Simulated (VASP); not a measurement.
Here is a VASP 6.6.1 calculation.

INCAR

```
SYSTEM = Mg3ZnO4
ALGO     = Fast           ! electronic algorithm
EDIFF    = 1E-6           ! SCF threshold, eV
ENCUT    = 520            ! plane-wave cutoff, eV
GGA      = PE             ! functional
ISIF     = 2              ! what is computed and relaxed
ISMEAR   = 0              ! smearing method
LASPH    = .True.         ! aspherical terms in the spheres
LCHARG   = .True.         ! write CHGCAR
LELF     = .True.         ! ELF
LREAL    = .False.        ! projectors in reciprocal space
LVHAR    = .True.       
LWAVE    = .False.        ! write WAVECAR
NBANDS   = 31             ! bands
NELM     = 100            ! most SCF steps
PREC     = Accurate       ! precision mode
SIGMA    = 0.02           ! smearing width, eV
```

Contents of KPOINTS:

```
k-points
0
Gamma
  6 6 8
  0 0 0
```

File POSCAR:

```
Mg3ZnO4
1.0
    3.0197396086     -4.2724936186      0.0000000000
    3.0197396086      4.2724936186      0.0000000000
    0.0000000000      0.0000000000      3.0252126966
Mg Zn O
3 1 4
Direct
    0.5000000000      0.5000000000      0.0000000000
    0.0000000000      0.5000000000      0.5000000000
    0.5000000000      0.0000000000      0.5000000000
    0.0000000000      0.0000000000      0.0000000000
    0.2529805295      0.7470194705      0.0000000000
    0.7445561909      0.7445561909      0.5000000000
    0.2554438091      0.2554438091      0.5000000000
    0.7470194705      0.2529805295      0.0000000000
```

Potentials or basis: VASP PAW PBE potentials, release 64 (Mg, Zn, O).

Launch:

```console
$ cat potpaw_PBE.64/Mg/POTCAR potpaw_PBE.64/Zn/POTCAR potpaw_PBE.64/O/POTCAR > POTCAR
$ mpirun -np 1 vasp_std > vasp.out
```

Task: What does it give for the pressure?

Result: -0.4 GPa.

Task: Predict the band gap on the k mesh.

Result: 3.16 eV, indirect (least direct gap 3.18 eV).

Forces in eV/Å, atoms in the order of the input:
```
Mg   0.000  0.000  0.000
Mg   0.000  0.000  0.000
Mg   0.000  0.000  0.000
Zn   0.000  0.000  0.000
O    0.000 -0.042  0.000
O   -0.057  0.000  0.000
O    0.057  0.000  0.000
O    0.000  0.042  0.000
```

A k mesh can miss the band edges.

Timing: the PBE single point behind this (8 atoms in its input) took 1.7 min on one MPI rank of AMD EPYC 9R45 (Zen 5). The host was shared, so the time is rough.
